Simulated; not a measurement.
# CaSi2: stress in a strained cell

Aim: deform CaSi2 (equal xx and yy strain of +2 %) and compute stress, forces and field gradients with LAPW, PAW and all-electron datasets made for the crystal.

Method: DFT LDA, scalar-relativistic.

## (1) Starting point

The structure is trigonal, space group P-3m1 (No. 164). The conventional cell has a = 3.850 Å, b = 3.850 Å, c = 5.200 Å, α = 90.00°, β = 90.00°, γ = 120.00°. Around Ca (site symmetry -3m) lie 6 Si at 3.04 Å. Around Si (site symmetry 3m) lie 3 Si at 2.45 Å and 3 Ca at 3.04 Å.

As a file:

```
CELL_PARAMETERS angstrom
3.85000 0.00000 0.00000
-1.92500 3.33420 0.00000
0.00000 0.00000 5.20000
ATOMIC_POSITIONS crystal
Ca 0.00000 0.00000 0.00000
Si 0.33333 0.66667 0.40000
Si 0.66667 0.33333 0.60000
```

Atoms are numbered in the order of the input: Ca1, Si2, Si3.

## (2) After the deformation

Space group P-3m1 before, P-3m1 after.

## (3) LAPW, all electrons

Contents of input.yaml:

```yaml
crystal:
  lattice:
    - [3.9270009696, 0.0, 0.0]
    - [-1.9635004848, 3.4008826005, 0.0]
    - [0.0, 0.0, 5.2]
  atoms:
    - { symbol: Ca, position: [0.0, 0.0, 0.0] }
    - { symbol: Si, position: [0.3333333333, 0.6666666667, 0.4] }
    - { symbol: Si, position: [0.6666666667, 0.3333333333, 0.6] }
kpoints:
  mp_grid: { grid: [11, 11, 7] }
  band_path:
    path:
      - [0.0, 0.0, 0.0]
      - [0.5, 0.0, 0.0]
      - [0.3333333333, 0.3333333333, 0.0]
      - [0.0, 0.0, 0.0]
      - [0.0, 0.0, 0.5]
      - [0.5, 0.0, 0.5]
      - [0.3333333333, 0.3333333333, 0.5]
      - [0.0, 0.0, 0.5]
      - [0.5, 0.0, 0.5]
    npoints: 5
scf:
  occupations: { method: fermi_dirac, width: 0.08 }
hamiltonian:
  xc: lda
  pseudopotentials: { kind: all_electron, lapw: { basis_error: 0.0005 } }
output:
  forces: true
  stress: true
  eigenvalues: true
```

Command:

```
dft run input.yaml --threads 1 --pin off --max-ram 4096MiB --backend cpu --events-out ev --progress --plain --runs-dir out
```

The log of the run, shortened:

```text
LAPW: plane waves up to 7.310 Å⁻¹, error target 5.0e-4 eV per atom; small_component_spin mean_spin; Si in spheres of 1.247 Å, 12 of its electrons in bands, Dirac shells []; Ca in spheres of 1.405 Å, 16 of its electrons in bands, Dirac shells []
[...]
Pseudopotentials: kind: all_electron
Pseudopotential: Ca, LAPW, valence charge 16, Koelling and Harmon's equation, gaussian nucleus
Pseudopotential: Si, LAPW, valence charge 12, Koelling and Harmon's equation, gaussian nucleus
Functional definition: SPW92
[...]
Crystal: 3 atoms, lattice volume = 69.447 Å³
Basis set: ecut = 203.60575010475304 eV, 451 PW (Γ), exchange–correlation at level 2
Bands: 24, of which v1, the nominal top of the filled ones, is band 20 counted from 1 (19 counted from 0)
Symmetry: 12 space group operations
Space group: P-3m1 (ITA 164), of the structure as read, at distance tolerance 4.1e-5 Å
k-points: 94 of 847
[...]
SCF iter   1: F=—  HF=-34201.863509 eV  |F-HF|=—  |Δ(HF+E_count)|=         —  Δρ=2.27e-2  dr2=5.39e-1  ethr=1.35e-3  ⟨swp⟩=2.0  Hψ=14983  notcnv=0
[...]
the basis was enlarged: its passes take 113.7 KiB over the memory plan, 1 of 1 planned eigensolver slots
[...]
SCF iter   9: F=-34201.736047 eV  HF=-34201.736047 eV  |F-HF|=7.39e-9  |Δ(HF+E_count)|=   2.94e-8  Δρ=3.22e-6  dr2=1.08e-8  ethr=1.44e-9  ⟨swp⟩=2.9  Hψ=6918  notcnv=0
[...]
NSCF: frozen V_eff on 41 k-points
SCF converged after 9 iterations
Free energy (F): -34201.736047 eV
[...]
E sigma→0 (E₀):  -34201.732311 eV
Entropy (-TS):   -0.007472 eV (-2.491 meV/atom)
Fermi energy:    8.060735 eV
[...]
--- Forces (eV/Å), atoms counted from 1 ---
  atom   1  Ca     0.00000000     0.00000000     0.00000000
  atom   2  Si     0.00000000     0.00000000     0.82372011
  atom   3  Si    -0.00000000    -0.00000000    -0.82372011
[...]
--- Stress (GPa, compression-positive) ---
       -6.238773      -0.000000      -0.000000
       -0.000000      -6.238773      -0.000000
       -0.000000      -0.000000      -7.966831
  P = ⅓ Tr σ = -6.8148 GPa (-68.148 kbar)
--- Band table (eV; the first three rows and the last of 94) ---
  k-point 0: bands = ["-320.7041", "-320.6983", "-320.6983", "-125.4493", "-125.4467", "-82.3046", "-82.3046", "-82.2965", "-82.2965", "-82.2811", "-82.2788", "-33.2157", "-14.5376", "-14.4026", "-14.4026", "-3.0556", "3.5071", "5.5383", "6.9089", "6.9089", "9.4146", "10.2894", "10.2894", [...]
[...]
```

It took 32 s on 1 thread of Arm Neoverse V1, shared host; peak memory 0.44 GiB.

Result: pressure -6.81 GPa; no gap; largest force 0.824 eV/Å.

## (4) Frozen-core PAW

Contents of input.yaml:

```yaml
crystal:
  lattice:
    - [3.9270009696, 0.0, 0.0]
    - [-1.9635004848, 3.4008826005, 0.0]
    - [0.0, 0.0, 5.2]
  atoms:
    - { symbol: Ca, position: [0.0, 0.0, 0.0] }
    - { symbol: Si, position: [0.3333333333, 0.6666666667, 0.4] }
    - { symbol: Si, position: [0.6666666667, 0.3333333333, 0.6] }
kpoints:
  mp_grid: { grid: [11, 11, 7] }
scf:
  occupations: { method: fermi_dirac, width: 0.08 }
hamiltonian:
  xc: lda
  pseudopotentials: { kind: paw }
output:
  forces: true
  stress: true
  eigenvalues: true
  efg: { contact_densities: true }
  write_density: true
  write_potential: true
  elf: true
  volumetric_format: npy
```

Command:

```
dft run input.yaml --threads 1 --pin off --max-ram 4096MiB --backend cpu --events-out ev --progress --plain --runs-dir out
```

The log of the run:

```text
Engine: dft
Pseudopotentials: kind: paw
Pseudopotential: Ca, paw, valence charge 10, recommended cutoff 420 eV (normal)
Pseudopotential: Si, paw, valence charge 4, recommended cutoff 420 eV (normal)
Functional definition: SPW92
  exchange = slater_x
  correlation = pw_c
Crystal: 3 atoms, lattice volume = 69.447 Å³
Basis set: ecut = 420 eV, 1385 PW (Γ)
Bands: 13, of which v1, the nominal top of the filled ones, is band 9 counted from 1 (8 counted from 0)
Symmetry: 12 space group operations
Space group: P-3m1 (ITA 164), of the structure as read, at distance tolerance 4.1e-5 Å
k-points: 94 of 847
Non-local potential: Ca, projectors of the file, l = 0: 3, l = 1: 2, l = 2: 2
Non-local potential: Si, projectors of the file, l = 0: 2, l = 1: 2, l = 2: 2
PAW form: soft (Blöchl's): semilocal exchange-correlation on the pseudo side does not see the compensation charge
PAW frozen core: Ca, regenerated for the run's functional, and the local potential with it (the file was generated under x = pbe(κ = 0.804, μ = 0.2195149727645171), c = pbe(β = 0.06672455060314922))
PAW frozen core: Si, regenerated for the run's functional, and the local potential with it (the file was generated under x = pbe(κ = 0.804, μ = 0.2195149727645171), c = pbe(β = 0.06672455060314922))
PAW one-centre angular grid: Ca, 110 points (default); XC on 64 Gauss nodes
PAW one-centre angular grid: Si, 110 points (default); XC on 64 Gauss nodes
Initial density: superposition of atomic densities (neutral atoms: chi_scale 0, normalization atom), corrected by the library's trained network
Initial wavefunctions: pseudopotential atomic-orbital guess
Functional: x = slater, c = lda
SCF iter   1: F=—  HF=-2990.965679 eV  |F-HF|=—  |Δ(HF+E_count)|=         —  Δρ=6.13e-3  dr2=2.20e-2  ethr=1.77e-3  ⟨swp⟩=7.2  Hψ=8989  notcnv=0
preconditioner: auto → none  [metal: Δε(μ)=0.074 eV  Ē_g=6.367 eV  σ=0.080 eV  W_gap=0.22  n_scr=8 (ndim 8)  ℏωp=14.1 eV  f_vac=0.000  D(μ)=0.35/eV (n_scr^D=0)  sad-step TF]
SCF iter   2: F=—  HF=-2990.963110 eV  |F-HF|=—  |Δ(HF+E_count)|=   2.57e-3  Δρ=3.69e-3  dr2=9.52e-3  ethr=1.22e-4  ⟨swp⟩=1.0  Hψ=1974  notcnv=0
SCF iter   3: F=—  HF=-2990.962505 eV  |F-HF|=—  |Δ(HF+E_count)|=   6.05e-4  Δρ=1.22e-3  dr2=4.00e-3  ethr=5.29e-5  ⟨swp⟩=2.0  Hψ=1892  notcnv=0
SCF iter   4: F=—  HF=-2990.961268 eV  |F-HF|=—  |Δ(HF+E_count)|=   1.24e-3  Δρ=2.51e-4  dr2=8.81e-5  ethr=2.22e-5  ⟨swp⟩=2.0  Hψ=1526  notcnv=0
SCF iter   5: F=—  HF=-2990.961256 eV  |F-HF|=—  |Δ(HF+E_count)|=   1.24e-5  Δρ=7.83e-5  dr2=1.44e-5  ethr=4.89e-7  ⟨swp⟩=2.7  Hψ=1981  notcnv=0
SCF iter   6: F=—  HF=-2990.961252 eV  |F-HF|=—  |Δ(HF+E_count)|=   3.82e-6  Δρ=2.81e-5  dr2=1.97e-6  ethr=8.02e-8  ⟨swp⟩=2.0  Hψ=1476  notcnv=0
SCF iter   7: F=-2990.961251 eV  HF=-2990.961251 eV  |F-HF|=6.76e-8  |Δ(HF+E_count)|=   6.24e-7  Δρ=5.13e-6  dr2=7.51e-8  ethr=5.56e-10  ⟨swp⟩=7.2  Hψ=7822  notcnv=0
SCF 1 converged in 7 iterations: F = -2990.961251 eV  dr2 = 7.51e-8
SCF converged after 7 iterations
Free energy (F): -2990.961251 eV
Harris-Foulkes:  -2990.961251 eV  (|F-HF|=6.76e-8)
Internal energy: -2990.953745 eV  (E = F + TS)
E sigma→0 (E₀):  -2990.957498 eV
Entropy (-TS):   -0.007506 eV (-2.502 meV/atom)
Fermi energy:    7.169551 eV
--- Per-component energies (eV) ---
  E_band       = -135.840140
  E_kinetic    = 354.959617
  E_local      = -840.239609  (includes V_loc(G=0)·N_el)
  E_nonlocal   = 120.160171
  E_hartree    = 281.605326
  E_xc         = -243.743532
  E_vxc        = -262.849212  (∫ρ·V_xc dr)
  E_paw        = -1787.858390  (= ΣΔE_a)
  E_vpaw       = -71.077266  (= ΣTr[D̂ρ^β])
  E_aug_tail   = 0.000007  (compensation charges beyond the density's cutoff)
  E_ewald      = -876.289162
  E_core_change = 0.451827  (= ΣΔE_core)
  E_smearing   = -0.007506  (= −TS)
  E_closure    = -0.000000  (closes the sum)
  Σ components = -2990.961251   (vs F -2990.961251, Δ=0.00e0)
--- Forces (eV/Å), atoms counted from 1 ---
  atom   1  Ca     0.00000000     0.00000000     0.00000000
  atom   2  Si     0.00000000    -0.00000000     0.82167167
  atom   3  Si    -0.00000000     0.00000000    -0.82167167
  max |Σ_I F_I| component: 7.40e-32 eV/Å
--- Stress (GPa, compression-positive) ---
       -6.233873      -0.000000      -0.000000
       -0.000000      -6.233873      -0.000000
       -0.000000      -0.000000      -7.934985
  P = ⅓ Tr σ = -6.8009 GPa (-68.009 kbar)
--- PAW observables at the nuclei: V_zz in 10²¹ V/m², potentials from the cell's mean, atoms counted from 1 ---
  atom   1  Ca V_zz =    +0.927140   η = 0.0000   by run symmetry: allowed
            electrostatic potential = -2212.805033 V   contact ρ = 40969.420014 e/Å³
  atom   2  Si V_zz =    -1.315675   η = 0.0000   by run symmetry: allowed
            electrostatic potential = -1358.716883 V   contact ρ = 12695.237123 e/Å³
  atom   3  Si V_zz =    -1.315675   η = 0.0000   by run symmetry: allowed
            electrostatic potential = -1358.716883 V   contact ρ = 12695.237123 e/Å³
--- Band table (eV; the first three rows and the last of 94) ---
  k-point 0: bands = ["-34.1125", "-15.4382", "-15.3022", "-15.3022", "-3.9477", "2.6214", "4.6488", "6.0183", "6.0183", "8.5171", "9.3979", "9.3979", "9.9286"]
  k-point 1: bands = ["-34.1125", "-15.4398", "-15.3021", "-15.3021", "-3.8988", "2.1494", "5.2787", "6.0691", "6.0691", "8.5400", "8.9361", "8.9361", "9.9159"]
  k-point 2: bands = ["-34.1124", "-15.4436", "-15.3020", "-15.3020", "-3.7817", "1.4496", "6.1992", "6.1992", "6.4581", "8.4137", "8.4137", "8.5942", "9.6379"]
  k-point 93: bands = ["-34.1015", "-15.4186", "-15.3952", "-15.3720", "-1.0337", "-0.4117", "2.8339", "4.3338", "4.6651", "7.5303", "9.3578", "9.4960", "10.5495"]
```

Run time: 8.2 s. Hardware: 1 thread of Arm Neoverse V1, shared host; peak memory 0.38 GiB.

This run gives: pressure -6.80 GPa; no gap; largest force 0.822 eV/Å; Vzz Ca1 0.93 (η = 0.00), Si2 -1.32 (η = 0.00) (10²¹ V/m²).

Density in a lattice plane of the grid's cell (edges 3.93 and 5.20 Å, at 0.000 of the third edge), which holds Ca.

Values in e/Å³, 12 rows by 10 columns:
```
4.56 2.90 0.65 0.11 0.07 0.06 0.07 0.11 0.65 2.90
0.83 0.51 0.17 0.09 0.09 0.10 0.09 0.09 0.17 0.51
0.09 0.08 0.08 0.11 0.15 0.17 0.15 0.11 0.08 0.08
0.04 0.05 0.08 0.15 0.22 0.26 0.22 0.15 0.08 0.05
0.04 0.05 0.10 0.19 0.31 0.38 0.31 0.19 0.10 0.05
0.04 0.06 0.10 0.21 0.35 0.43 0.35 0.21 0.10 0.06
0.04 0.05 0.10 0.19 0.31 0.38 0.31 0.19 0.10 0.05
0.04 0.05 0.08 0.15 0.22 0.26 0.22 0.15 0.08 0.05
0.09 0.08 0.08 0.11 0.15 0.17 0.15 0.11 0.08 0.08
0.83 0.51 0.17 0.09 0.09 0.10 0.09 0.09 0.17 0.51
4.56 2.90 0.65 0.11 0.07 0.06 0.07 0.11 0.65 2.90
6.96 5.00 1.17 0.14 0.06 0.05 0.06 0.14 1.17 5.00
```
Columns run along the first of these edges and rows up along the second, over one cell in 10 and 12 even steps from the bottom left corner. Atoms in the plane (fractional): Ca at (0.00, 0.00).

ELF in the same plane.

Ten even steps from ' ' (0.03) to '@' (0.89):
```
@@@@@@@@**::    ..::..    ::**@@@@@@
@@@@@@##--    ..::--::..    --##@@@@
%%%%**--..  ..--==++==--..  ..--**%%
----..    ..--++******++--..    ..--
        ..::++**######**++::..      
      ..::==**####%%####**==::..    
      ..--++**##%%%%%%##**++--..    
      ..--++##%%@@@@@@%%##++--..    
      ::--++##%%@@@@@@%%##++--::    
    ..::--++##@@@@@@@@@@##++--::..  
      ::--++##%%@@@@@@%%##++--::    
      ..--++##%%@@@@@@%%##++--..    
      ..--++**##%%%%%%##**++--..    
      ..::==**####%%####**==::..    
        ..::++**######**++::..      
----..    ..--++******++--..    ..--
%%%%**--..  ..--==++==--..  ..--**%%
@@@@@@##--    ..::--::..    --##@@@@
@@@@@@@@**::    ..::..    ::**@@@@@@
%%%%@@@@##::    ......    ::##@@@@%%
```
Columns run along the first of these edges and rows up along the second, over one cell in 18 and 20 even steps from the bottom left corner. Atoms in the plane (fractional): Ca at (0.00, 0.00).

Both are smooth fields of the valence electrons: close to the nuclei they are not physical.

Maxima of ELF outside the ion cores: 0.94 beside Si, off the lines to its neighbours, 1.1 Å from Si; 0.89 on the Si–Si line, 1.2 Å from Si.

## (5) All-electron PAW on datasets made for the crystal

input.yaml, as its differences from that of step 4:

```diff
@@ -15,3 +15,3 @@
   xc: lda
-  pseudopotentials: { kind: paw }
+  pseudopotentials: { kind: all_electron, datasets: crystal }
 output:
@@ -21,5 +21 @@
   efg: { contact_densities: true }
-  write_density: true
-  write_potential: true
-  elf: true
-  volumetric_format: npy
```

Command:

```
dft run input.yaml --threads 1 --pin off --max-ram 4096MiB --backend cpu --events-out ev --progress --plain --runs-dir out
```

The log of the run:

```text
hamiltonian.pseudopotentials.datasets: crystal makes datasets for this crystal and solves the spheres of its atoms anew in each pass: cutoff 220.0 eV, the density's 880.0 eV; for an error of 0.50 meV an atom under PBE, 1.5 meV for the cell; an energy difference from a run of another recipe may be off by several times the error for the cell, under r2SCAN by more, where some 0.1 meV an atom stays at smaller errors; Si in spheres of 1.244 Å, 4 of its electrons in bands; Ca in spheres of 1.376 Å, 10 of its electrons in bands
band count auto-derived: 14 (N_el = 18.0; filled up to band 9; 13 by the electrons, moments and atoms)
Engine: dft
Pseudopotentials: kind: all_electron
Pseudopotential: Ca, paw, valence charge 10, recommended cutoff 220 eV (normal), Koelling and Harmon's equation, gaussian nucleus
Pseudopotential: Si, paw, valence charge 4, recommended cutoff 220 eV (normal), Koelling and Harmon's equation, gaussian nucleus
Functional definition: SPW92
  exchange = slater_x
  correlation = pw_c
Crystal: 3 atoms, lattice volume = 69.447 Å³
Basis set: ecut = 220 eV, 529 PW (Γ)
Bands: 14, of which v1, the nominal top of the filled ones, is band 9 counted from 1 (8 counted from 0)
Symmetry: 12 space group operations
Space group: P-3m1 (ITA 164), of the structure as read, at distance tolerance 4.1e-5 Å
k-points: 94 of 847
Non-local potential: Ca, projectors of the file, l = 0: 2, l = 1: 2, l = 2: 2
Non-local potential: Si, projectors of the file, l = 0: 1, l = 1: 1
PAW form: soft (Blöchl's): semilocal exchange-correlation on the pseudo side does not see the compensation charge
PAW one-centre angular grid: Ca, 110 points (default); XC on its mesh's 1969 points in the sphere
PAW one-centre angular grid: Si, 110 points (default); XC on its mesh's 1967 points in the sphere
Initial density: superposition of atomic densities (neutral atoms: chi_scale 0, normalization atom)
Initial wavefunctions: pseudopotential atomic-orbital guess
Functional: x = slater, c = lda
iter 1 solved again at ethr=3.03e-3 eV; its pass at ethr=1.00e-1 eV (dr2=5.46e-1 eV) is discarded
SCF iter   1: F=—  HF=-34201.818536 eV  |F-HF|=—  |Δ(HF+E_count)|=         —  Δρ=2.52e-2  dr2=5.66e-1  ethr=3.03e-3  ⟨swp⟩=4.3  Hψ=8551  notcnv=0
preconditioner: auto → none  [metal: Δε(μ)=0.083 eV  Ē_g=6.996 eV  σ=0.080 eV  W_gap=0.24  n_scr=8 (ndim 8)  ℏωp=14.1 eV  f_vac=0.003  D(μ)=0.32/eV (n_scr^D=0)  sad-step TF]
SCF iter   2: F=—  HF=-34201.766582 eV  |F-HF|=—  |Δ(HF+E_count)|=   5.20e-2  Δρ=1.56e-2  dr2=2.22e-1  ethr=3.03e-3  ⟨swp⟩=2.1  Hψ=2642  notcnv=0  defer=3
iter 3 solved again at ethr=7.77e-5 eV; its pass at ethr=1.23e-3 eV (dr2=1.40e-2 eV) is discarded
SCF iter   3: F=—  HF=-34201.741205 eV  |F-HF|=—  |Δ(HF+E_count)|=   2.54e-2  Δρ=2.94e-3  dr2=1.50e-2  ethr=7.77e-5  ⟨swp⟩=2.4  Hψ=6925  notcnv=0  defer=22
SCF iter   4: F=—  HF=-34201.741191 eV  |F-HF|=—  |Δ(HF+E_count)|=   1.43e-5  Δρ=2.26e-3  dr2=1.41e-2  ethr=7.77e-5  ⟨swp⟩=4.1  Hψ=3898  notcnv=0  defer=7
SCF iter   5: F=—  HF=-34201.736984 eV  |F-HF|=—  |Δ(HF+E_count)|=   4.21e-3  Δρ=8.19e-4  dr2=1.88e-3  ethr=7.77e-5  ⟨swp⟩=2.8  Hψ=2665  notcnv=0  defer=7
SCF iter   6: F=—  HF=-34201.736637 eV  |F-HF|=—  |Δ(HF+E_count)|=   3.48e-4  Δρ=1.15e-4  dr2=1.00e-5  ethr=1.05e-5  ⟨swp⟩=3.9  Hψ=3600  notcnv=0  defer=4
SCF iter   7: F=—  HF=-34201.736641 eV  |F-HF|=—  |Δ(HF+E_count)|=   4.18e-6  Δρ=6.66e-5  dr2=8.71e-6  ethr=5.55e-8  ⟨swp⟩=4.4  Hψ=3445  notcnv=0  defer=2
SCF iter   8: F=—  HF=-34201.736639 eV  |F-HF|=—  |Δ(HF+E_count)|=   1.98e-6  Δρ=3.69e-5  dr2=3.44e-6  ethr=4.84e-8  ⟨swp⟩=2.0  Hψ=2208  notcnv=0
SCF iter   9: F=-34201.736638 eV  HF=-34201.736638 eV  |F-HF|=9.65e-9  |Δ(HF+E_count)|=   9.58e-7  Δρ=2.96e-6  dr2=1.10e-8  ethr=1.91e-8  ⟨swp⟩=3.0  Hψ=2547  notcnv=0  defer=1
SCF 1 converged in 9 iterations: F = -34201.736638 eV  dr2 = 1.10e-8
  Residual-converged pass: ⟨swp⟩=5.3  Hψ=3921  notcnv=0  max |occ|·‖R‖ = 6.3e-6 eV (tolerance 6.5e-6 eV)  dr2=6.32e-9  dr2_onsite=3.90e-9  max |Δocc| = 4.3e-8
SCF converged after 9 iterations
Free energy (F): -34201.736638 eV
Harris-Foulkes:  -34201.736638 eV  (|F-HF|=9.65e-9)
Internal energy: -34201.729165 eV  (E = F + TS)
E sigma→0 (E₀):  -34201.732901 eV
Entropy (-TS):   -0.007472 eV (-2.491 meV/atom)
Past the cutoff: the bands carry plane waves up to 1.75 times it, of which those up to 1.5 times it add -0.000112 eV an atom, each by itself; the spheres take 0.000097 eV an atom off the energy for waves past 1.75 times it
By the cutoff:   a pressure is off by up to 0.005 GPa (1.2 times the spheres' own share and the shells' term, over an atom's volume, and 0.004 GPa: a bound that held against runs at twice the plane waves)
Past the cutoffs: a stress includes 0.0010 GPa for waves and charges beyond them, in addition to the slope of what the spheres take
In the spheres:  the bands' charges fall short by 3.4e-7 e at most (sound up to 1e-3)
Fermi energy:    8.060701 eV
--- Per-component energies (eV) ---
  The terms above E_closure are by the made datasets' own strengths, without shells solved beside the bands.
--- Forces (eV/Å), atoms counted from 1 ---
  atom   1  Ca    -0.00000000    -0.00000000     0.00000000
  atom   2  Si     0.00000000    -0.00000000     0.82364495
  atom   3  Si    -0.00000000     0.00000000    -0.82364495
  max |Σ_I F_I| component: 1.11e-16 eV/Å
--- Stress (GPa, compression-positive) ---
       -6.240761      -0.000000      -0.000000
       -0.000000      -6.240761      -0.000000
       -0.000000      -0.000000      -7.969194
  P = ⅓ Tr σ = -6.8169 GPa (-68.169 kbar)
--- PAW observables at the nuclei: V_zz in 10²¹ V/m², potentials from the cell's mean, atoms counted from 1 ---
  atom   1  Ca V_zz =    +0.935643   η = 0.0000   by run symmetry: allowed
            electrostatic potential = -2209.764291 V   contact ρ = 41013.024294 e/Å³
  atom   2  Si V_zz =    -1.346565   η = 0.0000   by run symmetry: allowed
            electrostatic potential = -1355.541564 V   contact ρ = 12704.037034 e/Å³
  atom   3  Si V_zz =    -1.346565   η = 0.0000   by run symmetry: allowed
            electrostatic potential = -1355.541564 V   contact ρ = 12704.037034 e/Å³
--- Band table (eV; the first three rows and the last of 94) ---
  k-point 0: bands = ["-33.2158", "-14.5377", "-14.4027", "-14.4027", "-3.0556", "3.5072", "5.5383", "6.9088", "6.9088", "9.4145", "10.2894", "10.2894"]
  k-point 1: bands = ["-33.2158", "-14.5394", "-14.4026", "-14.4026", "-3.0066", "3.0358", "6.1674", "6.9597", "6.9597", "9.4373", "9.8268", "9.8268"]
  k-point 2: bands = ["-33.2157", "-14.5431", "-14.4025", "-14.4025", "-2.8893", "2.3362", "7.0901", "7.0901", "7.3464", "9.3038", "9.3038", "9.4915"]
  k-point 93: bands = ["-33.2048", "-14.5180", "-14.4960", "-14.4727", "-0.1421", "0.4797", "3.7250", "5.2216", "5.5526", "8.4203", "10.2489", "10.3874"]
```

It took 11 s on 1 thread of Arm Neoverse V1, shared host; peak memory 0.42 GiB.

Read from it: pressure -6.82 GPa; no gap; largest force 0.824 eV/Å; Vzz Ca1 0.94 (η = 0.00), Si2 -1.35 (η = 0.00) (10²¹ V/m²).

## (6) Stress and forces compared

Stress (GPa, compression positive):

```
          method     xx     yy     zz    yz    xz    xy
            LAPW  -6.24  -6.24  -7.97  0.00  0.00  0.00
             PAW  -6.23  -6.23  -7.93  0.00  0.00  0.00
crystal datasets  -6.24  -6.24  -7.97  0.00  0.00  0.00
```

Forces (eV/Å):

```
atom  LAPW x  LAPW y  LAPW z  PAW x  PAW y   PAW z  crystal datasets x  crystal datasets y  crystal datasets z
 Ca1   0.000   0.000   0.000  0.000  0.000   0.000               0.000               0.000               0.000
 Si2   0.000   0.000   0.824  0.000  0.000   0.822               0.000               0.000               0.824
 Si3   0.000   0.000  -0.824  0.000  0.000  -0.822               0.000               0.000              -0.824
```

| method | pressure (GPa) | largest force (eV/Å) | Vzz Ca1 (10²¹ V/m²) | Vzz Si2 (10²¹ V/m²) | SCF cycles, by the record's count |
| --- | --- | --- | --- | --- | --- |
| LAPW | -6.81 | 0.824 | – | – | 9 |
| PAW | -6.80 | 0.822 | 0.93 | -1.32 | 7 |
| crystal datasets | -6.82 | 0.824 | 0.94 | -1.35 | 9 |

## (7) Results

```
                                 quantity                                              value
                                 pressure  LAPW -6.81, PAW -6.80, crystal datasets -6.82 GPa
largest shear or deviatoric stress (LAPW)                                           1.15 GPa
```

The largest part of the stress beyond the pressure is 1.15 GPa in size, in the zz component; the atoms are carried along and not relaxed. No run of the undeformed cell stands beside it, so pressure and stress hold what the given cell had before the change, as far as its symmetry allows. PAW: stress within 0.04 GPa of LAPW, forces within 3 meV/Å. Crystal datasets: stress within 0.01 GPa of LAPW, forces within 1 meV/Å.
